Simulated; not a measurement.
# Two inputs for In2O3 with Cl replacing O

This input was run with an electronic-structure code:

```yaml
crystal:
  lattice:
    - [-5.487, -3.167920927, 4.8366666667]
    - [5.487, -3.167920927, 4.8366666667]
    - [0.0, 6.335841854, 4.8366666667]
  atoms:
    - { symbol: In, position: [0.355859612, 0.3577196888, 0.364626171] }
    - { symbol: In, position: [0.8680521008, 0.8585853859, 0.3432960386] }
    - { symbol: In, position: [0.8747788141, 0.3596869112, 0.8653858781] }
    - { symbol: In, position: [0.3573218718, 0.8589658012, 0.8592807741] }
    - { symbol: In, position: [0.1414965798, 0.131984186, 0.157328593] }
    - { symbol: In, position: [0.6423430621, 0.6442088678, 0.1359743753] }
    - { symbol: In, position: [0.6403731965, 0.1253188562, 0.635232732] }
    - { symbol: In, position: [0.1410685096, 0.642725405, 0.6413033] }
    - { symbol: In, position: [0.6582082018, 0.6858237298, 0.6279336805] }
    - { symbol: In, position: [0.1317996493, 0.1328693596, 0.6332542655] }
    - { symbol: In, position: [0.1471223371, 0.6370714464, 0.1443258591] }
    - { symbol: In, position: [0.6385095967, 0.1449347517, 0.1404101368] }
    - { symbol: In, position: [0.8671679745, 0.8682563423, 0.8673401651] }
    - { symbol: In, position: [0.314203831, 0.3418228184, 0.8726556813] }
    - { symbol: In, position: [0.3629864637, 0.8529111574, 0.3562596999] }
    - { symbol: In, position: [0.8551440707, 0.361561937, 0.3601889647] }
    - { symbol: Cl, position: [0.5812647991, 0.4188097601, 0.7503819346], spin: 1.0 }
    - { symbol: O, position: [0.1071098036, 0.8929291396, 0.7502925394] }
    - { symbol: O, position: [0.1012791052, 0.3937349958, 0.2507482095] }
    - { symbol: O, position: [0.6063169077, 0.8988050456, 0.2498530648] }
    - { symbol: O, position: [0.7530821296, 0.6077450575, 0.3932524656] }
    - { symbol: O, position: [0.2546805307, 0.0971129273, 0.4001244314] }
    - { symbol: O, position: [0.2446896329, 0.5974472921, 0.8978813674] }
    - { symbol: O, position: [0.7450260219, 0.1095180171, 0.893718241] }
    - { symbol: O, position: [0.4025902919, 0.7553213982, 0.6027029835] }
    - { symbol: O, position: [0.8905391963, 0.2550506507, 0.6068894568] }
    - { symbol: O, position: [0.9029315616, 0.7454035366, 0.1004802038] }
    - { symbol: O, position: [0.3923239879, 0.2469864177, 0.1073355874] }
    - { symbol: O, position: [0.4020759157, 0.5979773338, 0.2502849315] }
    - { symbol: O, position: [0.8935993062, 0.1064720669, 0.2503139521] }
    - { symbol: O, position: [0.8968398566, 0.6045782602, 0.7533705638] }
    - { symbol: O, position: [0.3954768584, 0.1032021689, 0.7472051] }
    - { symbol: O, position: [0.2340544086, 0.3920284922, 0.6066877858] }
    - { symbol: O, position: [0.7859094017, 0.9090607863, 0.5950738529] }
    - { symbol: O, position: [0.7491857435, 0.3994413652, 0.1009007454] }
    - { symbol: O, position: [0.2520548227, 0.8923461771, 0.1039804049] }
    - { symbol: O, position: [0.6006383572, 0.250921978, 0.3997179448] }
    - { symbol: O, position: [0.1076972011, 0.7480145043, 0.3966005349] }
    - { symbol: O, position: [0.0909986627, 0.2140961178, 0.9055544071] }
    - { symbol: O, position: [0.6080161364, 0.7659929542, 0.893917713] }
magnetization:
  spin_polarized: true
kpoints:
  mp_grid: { grid: [3, 3, 3] }
scf:
  occupations: { method: fermi_dirac, width: 0.01 }
  mixing: { algorithm: broyden, beta: 0.1 }
hamiltonian:
  xc: pbe
  pseudopotentials: { kind: paw }
output:
  forces: true
  stress: true
  populations: true
  efg:
    quadrupole_moments_barn: { In: 0.772, Cl: -0.08112, O: -0.02558 }
    contact_densities: true
```

```sh
dft run input.yaml --threads 4 --pin off --max-ram 10240MiB --backend cpu --events-out ev --progress --plain --runs-dir out
```

It converged. Of its output the block on the nuclei alone is shown, without the SCF iterations, energies, forces and stress (one atom of each set, the first 14 sets):

```
--- PAW observables at the nuclei: V_zz in 10²¹ V/m², potentials from the cell's mean, atoms counted from 1 ---
  atom   1  In V_zz =    +5.798155   η = 0.0924   by run symmetry: allowed   C_q = +108.2334 MHz
            electrostatic potential = -7942.056468 V   contact ρ = 1132933.354672 e/Å³   contact ρ_s (e/Å³): all electrons -0.000006, valence -0.000007
  atom   2  In V_zz =    -4.104071   η = 0.8894   by run symmetry: allowed   C_q = -76.6102 MHz
            electrostatic potential = -7942.167807 V   contact ρ = 1132931.695577 e/Å³   contact ρ_s (e/Å³): all electrons -0.000001, valence -0.000002
  atom   3  In V_zz =   +11.058428   η = 0.3795   by run symmetry: allowed   C_q = +206.4263 MHz
            electrostatic potential = -7941.796488 V   contact ρ = 1132939.170338 e/Å³   contact ρ_s (e/Å³): all electrons -0.000012, valence -0.000012
  atom   4  In V_zz =    +5.643336   η = 0.3438   by run symmetry: allowed   C_q = +105.3434 MHz
            electrostatic potential = -7942.133992 V   contact ρ = 1132932.166280 e/Å³   contact ρ_s (e/Å³): all electrons -0.000008, valence -0.000007
  atom   9  In V_zz =    +5.715993   η = 0.8643   by run symmetry: allowed   C_q = +106.6997 MHz
            electrostatic potential = -7941.890152 V   contact ρ = 1132936.268248 e/Å³   contact ρ_s (e/Å³): all electrons -0.000010, valence -0.000009
  atom  10  In V_zz =    +9.715494   η = 0.0776   by run symmetry: allowed   C_q = +181.3579 MHz
            electrostatic potential = -7941.975794 V   contact ρ = 1132935.209804 e/Å³   contact ρ_s (e/Å³): all electrons -0.000003, valence -0.000005
  atom  11  In V_zz =    +3.638923   η = 0.5370   by run symmetry: allowed   C_q = +67.9273 MHz
            electrostatic potential = -7942.191436 V   contact ρ = 1132931.397993 e/Å³   contact ρ_s (e/Å³): all electrons -0.000003, valence -0.000003
  atom  12  In V_zz =    +4.924695   η = 0.0385   by run symmetry: allowed   C_q = +91.9287 MHz
            electrostatic potential = -7942.123738 V   contact ρ = 1132932.072087 e/Å³   contact ρ_s (e/Å³): all electrons -0.000010, valence -0.000007
  atom  17  Cl V_zz =    +6.613903   η = 0.7962   by run symmetry: allowed   C_q = -12.9730 MHz
            electrostatic potential = -1781.423672 V   contact ρ = 24096.351839 e/Å³   contact ρ_s (e/Å³): all electrons -0.000040, valence -0.000040
  atom  18  O  V_zz =    -4.069077   η = 0.2947   by run symmetry: allowed   C_q = +2.5168 MHz
            electrostatic potential = -628.078595 V   contact ρ = 2158.443790 e/Å³   contact ρ_s (e/Å³): all electrons +0.000000, valence +0.000001
  atom  19  O  V_zz =    -4.047765   η = 0.6238   by run symmetry: allowed   C_q = +2.5036 MHz
            electrostatic potential = -628.143076 V   contact ρ = 2158.592158 e/Å³   contact ρ_s (e/Å³): all electrons -0.000000, valence -0.000000
  atom  21  O  V_zz =    -4.700365   η = 0.9325   by run symmetry: allowed   C_q = +2.9073 MHz
            electrostatic potential = -628.139973 V   contact ρ = 2158.414590 e/Å³   contact ρ_s (e/Å³): all electrons +0.000004, valence +0.000004
  atom  22  O  V_zz =    -3.519704   η = 0.8842   by run symmetry: allowed   C_q = +2.1770 MHz
            electrostatic potential = -628.041019 V   contact ρ = 2158.426743 e/Å³   contact ρ_s (e/Å³): all electrons +0.000000, valence +0.000000
  atom  23  O  V_zz =    -5.312779   η = 0.2062   by run symmetry: allowed   C_q = +3.2861 MHz
            electrostatic potential = -628.131330 V   contact ρ = 2158.545754 e/Å³   contact ρ_s (e/Å³): all electrons +0.000004, valence +0.000005
```

(1) Can these gradients be trusted, and how do they compare with a run on standard settings?

Answers

(1) They agree with the standard run. Against the standard input the change is `scf.mixing.algorithm`: not typed → broyden; `scf.mixing.beta`: not typed → 0.1. A site carries the number of its first atom; V_zz in 10²¹ V/m².

```
site  atom  V_zz standard  η standard  V_zz here  η here
 In1     1           5.80        0.09       5.80    0.09
 In2     2          -4.10        0.89      -4.10    0.89
 In3     3          11.06        0.38      11.06    0.38
 In4     4           5.64        0.34       5.64    0.34
 In9     9           5.72        0.86       5.72    0.86
In10    10           9.72        0.08       9.72    0.08
In11    11           3.64        0.54       3.64    0.54
In12    12           4.92        0.04       4.92    0.04
  Cl    17           6.61        0.80       6.61    0.80
 O22    22          -3.52        0.88      -3.52    0.88
 O34    34           2.94        0.84       2.94    0.84
 O36    36          -4.18        0.81      -4.18    0.81
```

All printed values agree. The table leaves out 10 of the 22 sites, with |V_zz| up to 5.80; their tensors move by 0.01 at most along any direction. Mixing, solver and start steer the path to self-consistency, not the state that is reached here. New warnings: stability check not made.

On the reference run: The defect repeats with the cell of 40 atoms, so it feels its images: sites between two images don't show the values beside a lone defect, and zeros or small values of η there can come from the images' arrangement. In and O carry a gradient in the pure host already, so the values there aren't the defect's effect alone. The centre was started off its lattice site, so that it could distort. The defect cell has no gap above 0.1 eV on its mesh, so the values can hang on the smearing and the k-mesh. Without spin–orbit coupling (the program notes it for In) the gradients can shift by some per cent, and by up to a factor of two as the program warns. The cell keeps the host's lattice, and with the defect in it the PBE pressure is 14 GPa. The start moments die out, and the run ends without spin.

Cost: of two timed runs behind this (inputs of 40 atoms), the shorter needed 7 min of wall time and the longer 13 min, on 4 threads of Arm Neoverse V2. The machines were shared with other jobs. The program was a development build.
